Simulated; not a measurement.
## TaCuN$_{2}$ on a mismatched substrate

Method: DFT r2SCAN, scalar-relativistic, plane waves, PAW. Settings: 500 eV cutoff, 12×12×2 k-mesh, Gaussian smearing of 0.02 eV, no spin polarisation.

Starting point, cell and atoms relaxed:

```
CELL_PARAMETERS angstrom
3.13919 0.00000 0.00000
-1.56959 2.71862 0.00000
0.00000 0.00000 17.38824
ATOMIC_POSITIONS crystal
Ta 0.66667 0.33333 0.83333
Ta 0.33333 0.66667 0.16667
Ta 0.00000 0.00000 0.50000
Cu 0.00000 0.00000 0.00000
Cu 0.66667 0.33333 0.33333
Cu 0.33333 0.66667 0.66667
N 0.33333 0.66667 0.77278
N 0.00000 0.00000 0.89389
N 0.00000 0.00000 0.10611
N 0.66667 0.33333 0.22722
N 0.66667 0.33333 0.43945
N 0.33333 0.66667 0.56055
```

The a-b plane is strained alike in both directions, as on a substrate, while c and the atoms relax within the symmetry that the strain leaves. Stress is positive in compression; energies are free energies at the smearing used, per atom.

Spin–orbit coupling is left out, which can shift energies with elements as heavy as these.

```json
{"strain (%)": "-2.0", "c (Å)": "17.5628", "σ in plane (GPa)": "9.12", "ΔE (meV/atom)": "13.63"}
{"strain (%)": "-1.0", "c (Å)": "17.4754", "σ in plane (GPa)": "4.39", "ΔE (meV/atom)": "3.33"}
{"strain (%)": "+0.0", "c (Å)": "17.3882", "σ in plane (GPa)": "-0.01", "ΔE (meV/atom)": "0.00"}
{"strain (%)": "+1.0", "c (Å)": "17.2999", "σ in plane (GPa)": "-4.07", "ΔE (meV/atom)": "3.20"}
```

Task: Get the biaxial modulus twice, from the stresses and from the energies of the innermost pair.

Result: From stress: M = −Δσ/Δε = (4.39 − (-4.07)) / 0.020 = 423 GPa. Two in-plane directions each store σε/2, so the energy density is Mε²: M = (mean ΔE)/(V ε²) = 3.26 meV / (12.366 Å³ × 0.010²) × 0.16022 GPa Å³/meV = 423 GPa. The two agree.

Task: How does c respond, and up to what thickness can a film with 1 % or 2 % misfit stay coherent on a thick substrate?

Result: c answers with ε_c = −0.50 ε. In an isotropic solid that ratio is 2ν/(1 − ν), so ν = r/(2 + r) = 0.20. A film of thickness h stores Mε²h per area, 42.3 mJ/m² per nm at 1 %. The Matthews–Blakeslee balance for pure edge misfit dislocations, h = b/(8πf(1 + ν)) × (ln(h/b) + 1), with b taken as the in-plane vector a = 3.14 Å, solved by iteration, gives 3.6 nm at f = 1 % and 1.2 nm at 2 %. This is an isotropic estimate in which the moduli cancel; the real Burgers vector, glide system, anisotropy and slow kinetics can shift it by a factor of a few, mostly upward.

Cost: 4 runs of about 15 core-minutes in all, on Arm Neoverse V1 (shared hosts).